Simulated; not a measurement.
# Cu3Pd: what symmetry allows forces and stress to be

```
CELL_PARAMETERS angstrom
3.59422 0.00000 0.01301
0.00000 3.77331 0.00000
0.01288 0.00000 3.31659
ATOMIC_POSITIONS crystal
Cu 0.00000 0.45536 0.50000
Cu 0.50000 0.00251 0.50000
Cu 0.50000 0.51661 0.00000
Pd 0.00000 0.02553 0.00000
```

Method: DFT PBE, scalar-relativistic, plane waves, PAW.

Cutoff 420 eV; k points 10×10×12 on the computed 4-atom cell (Γ-centred); Gaussian smearing, width 0.10 eV; no spin polarisation.

This distorted cell has space group P2, with 2 operations.

Without a calculation: in which directions can each atom feel a force?

A force must be left unchanged by every operation that keeps its atom in place, so it lies in the space that those operations leave fixed. Atoms that the group maps onto each other feel forces of one size.
```
atom site symmetry operations at the site equivalent to atom allowed force (Cartesian)
 Cu1              2                       2                   1   along (0.00, 1.00, 0.00)
 Cu2              2                       2                   2   along (0.00, 1.00, 0.00)
 Cu3              2                       2                   3   along (0.00, 1.00, 0.00)
 Pd4              2                       2                   4   along (0.00, 1.00, 0.00)
```

That leaves 4 independent force components of 12, tied by 1 condition that the forces sum to zero, so 3 remain. A relaxation in this cell that keeps the symmetry moves the atoms in these directions alone.

And the stress tensor?

It must be invariant under the point group, which leaves 4 independent components: yz, xy vanish.

Do the computed values obey this?

Yes. Forces (eV/Å):
```
Cu1  0.000  3.098  0.000
Cu2  0.000 -0.362  0.000
Cu3  0.000  0.113  0.000
Pd4  0.000 -2.849  0.000
```

Stress (GPa, compression positive, xx yy zz yz xz xy): 32.04 27.68 40.01 0.00 -1.24 0.00. The program imposes the same operations on density, forces and stress, so this confirms the analysis and is no independent test of the calculation.

The PBE single point behind this (4 atoms in its input) needed 62 s of wall time on one thread (processor not recorded). The program was a development build.
